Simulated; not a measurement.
CrCuO2: which magnetic order is lowest?

```xyz
8
Lattice="1.4867 0.8583 5.7000 -1.4867 0.8583 5.7000 0.0000 -3.4334 11.4000" Properties=species:S:1:pos:R:3 pbc="T T T"
Cr    0.0000    0.0000    8.5500
Cu    0.0000    0.0000    0.0000
O     0.0000    0.0000    1.8454
O     0.0000    0.0000   15.2546
Cr    0.0000   -1.7167   14.2500
Cu    0.0000   -1.7167    5.7000
O     0.0000   -1.7167    7.5454
O     0.0000   -1.7167   20.9546
```

Method: r2SCAN, PAW datasets, plane waves to 500 eV, 8×8×4 Γ-centred mesh, fermi-dirac occupations of width 0.050 eV. The atoms are fixed and numbered as listed; spin is collinear, without spin-orbit coupling.

Different starts of the self-consistent cycle ended in different solutions. Their moments in μB:

| state | Cr1 | Cr5 | other atoms together | size of the net moment a cell |
| --- | --- | --- | --- | --- |
| A | 2.44 | 2.44 | 0.06 | 6.00 |
| B | 2.41 | -2.41 | 0.00 | 0.00 |
| C | 0.00 | 0.00 | 0.00 | 0.00 |

Site moments are taken in small spheres that don't touch (radius about 0.4 of the atom's shortest bond), so those of the magnetic atoms read low, and they needn't add up to the net moment. State C was run without spin polarisation.

**Question.** Rank the states by energy at zero smearing.

**Answer.** State B (antiparallel, compensated) is lowest; A (parallel moments) lies 2.9 meV above it, C (without moments) lies 595 meV above it, all counted an atom of the cell.

**Question.** Which states have a gap on the mesh, and what pressure does each exert on this cell?

**Answer.** A: gap 1.85 eV, -0.3 GPa; B: gap 2.02 eV, -0.7 GPa; C: no gap, -8.9 GPa (positive in compression). Moments take up room: without them the pressure is lower, so that state wants a smaller cell.

**Question.** Compare the parallel order A with the antiparallel order B.

**Answer.** Between A and B the moments keep their size (2.44 against 2.41 μB in the mean), so the difference mostly measures the exchange between the flipped sites: the antiparallel order gains 12 meV for each Cr atom. The nearest flipped pair stands 2.97 Å apart. Flipped pairs are linked through O; the widest Cr–O–Cr angle among the nearer links is 97°, at 2.97 Å between the metal atoms. Links near a right angle give weak superexchange that is often ferromagnetic, yet here the antiparallel order wins.

**Question.** How much does the cell gain by forming moments?

**Answer.** 595 meV an atom of the cell, or 2379 meV for each Cr atom, against state C, which has none. A run without spin would miss this and give wrong energies and forces. That state isn't the paramagnet, which keeps its moments, so this is no ordering energy.

The cell is that of a Crystallography Open Database entry, unchanged but doubled along one cell vector so that moments can oppose.

Caveats: only orders that fit this cell and collinear spins were tried, so the true order may need a larger cell or canted moments; atoms and cell are not relaxed, and each state would relax in its own way; semilocal functionals without U often misplace the states of 3d oxides, halides and chalcogenides; the k mesh is coarse, so differences of a few meV are uncertain where a state is a metal; one start a pattern, so a lower state of the same pattern may exist; the nearest magnetic atoms form triangles, which frustrates antiparallel coupling, so the true order may be non-collinear or need another cell.
